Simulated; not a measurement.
The system is PIr2.

```
Ir P
1.0
     0.00000    2.76750    2.76750
     2.76750    0.00000    2.76750
     2.76750    2.76750    0.00000
Ir P
2 1
Direct
  0.75000 0.75000 0.75000
  0.25000 0.25000 0.25000
  0.00000 0.00000 0.00000
```

```yaml
Program: an electronic-structure code
Task: relaxation of cell and atoms
Functional: RPBE
Potentials_or_basis: built-in PAW
Cutoff: "420 eV (not typed: the program's choice for these potentials)"
k_mesh: 8 × 8 × 8
Occupations: fermi-dirac, width 0.05 eV
Spin: no spin polarisation
```

At the start: volume 14.13 Å³/atom.

Task: How do energy, volume and symmetry change on relaxing?

Result: It ends after 5 steps and the volume is 14.71 Å³/atom (+4.1 %); space group Fm-3m (No. 225, to 0.05 Å).

Step by step:
| step | energy change (eV) | largest force (eV/Å) | volume (Å³) |
| --- | --- | --- | --- |
| 1 | 0.0000 | 0.0000 | 42.39 |
| 2 | -0.0547 | 0.0000 | 44.66 |
| 3 | -0.0601 | 0.0000 | 44.17 |
| 4 | -0.0602 | 0.0000 | 44.13 |
| 5 | -0.0608 | 0.0000 | 44.13 |

Final structure:
```yaml
crystal:
  lattice:
    - [0.00000, 2.80475, 2.80475]
    - [2.80475, 0.00000, 2.80475]
    - [2.80475, 2.80475, 0.00000]
  atoms:
    - { symbol: Ir, position: [0.75000, 0.75000, 0.75000] }
    - { symbol: Ir, position: [0.25000, 0.25000, 0.25000] }
    - { symbol: P, position: [0.00000, 0.00000, 0.00000] }
```

Caveat: the plane-wave basis is chosen anew once the cell has moved, so the energies of steps on either side of that aren't comparable; the PAW data sets come from PBE, with cores solved anew for the run's functional, which leaves a small shift of forces and pressure.

The RPBE cell relaxation behind this (3 atoms in its input) took 2.6 s of wall time on 2 threads of Intel Xeon 6975P-C (Granite Rapids), with a peak memory of 0.4 GiB. The command was `dft run input.yaml --threads 2 --pin off --max-ram 5632MiB --backend cpu --events-out ev --progress --plain --runs-dir out`. The host was shared with other jobs. The program was a development build.
